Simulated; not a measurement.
ScAs:

```
As Sc
1.0
     0.00000    2.73200    2.73200
     2.73200    0.00000    2.73200
     2.73200    2.73200    0.00000
As Sc
1 1
Direct
  0.50000 0.50000 0.50000
  0.00000 0.00000 0.00000
```

Base run:

```yaml
Program: an electronic-structure code
Functional: PBEsol
Potentials_or_basis: built-in PAW
Cutoff: "420 eV (not typed: the program's choice for these potentials)"
k_mesh: 8 × 8 × 8
Occupations: fermi-dirac, width 0.05 eV
Spin: no spin polarisation
```

Its results: band gap on the k mesh none (metal or under the smearing width); pressure -2.5 GPa.

Q: After a change of settings the same cell gave: band gap on the k mesh none (metal or under the smearing width); pressure 1.0 GPa. Which change was it?
A. functional from PBEsol to LDA
B. functional from PBEsol to HSE06; k mesh from 8 × 8 × 8 to 4 × 4 × 4
C. functional from PBEsol to PBE

A: C.

PBE binds less tightly than PBEsol, so the same cell stands under more pressure.

Caveats: the PAW data sets come from PBE, with cores solved anew for the run's functional, which leaves a small shift of forces and pressure (some runs).

Wall-clock times with 2 atoms in the input: PBE single point, 0.4 s; PBE band structure, 0.89 s; PBEsol band structure, 0.9 s; LDA band structure, 1.2 s; HSE06 band structure, 51 s. They ran on 2 threads of Intel Xeon 6975P-C (Granite Rapids). This isn't a like-for-like benchmark. The hosts were shared, so the times are rough. The program was a development build.
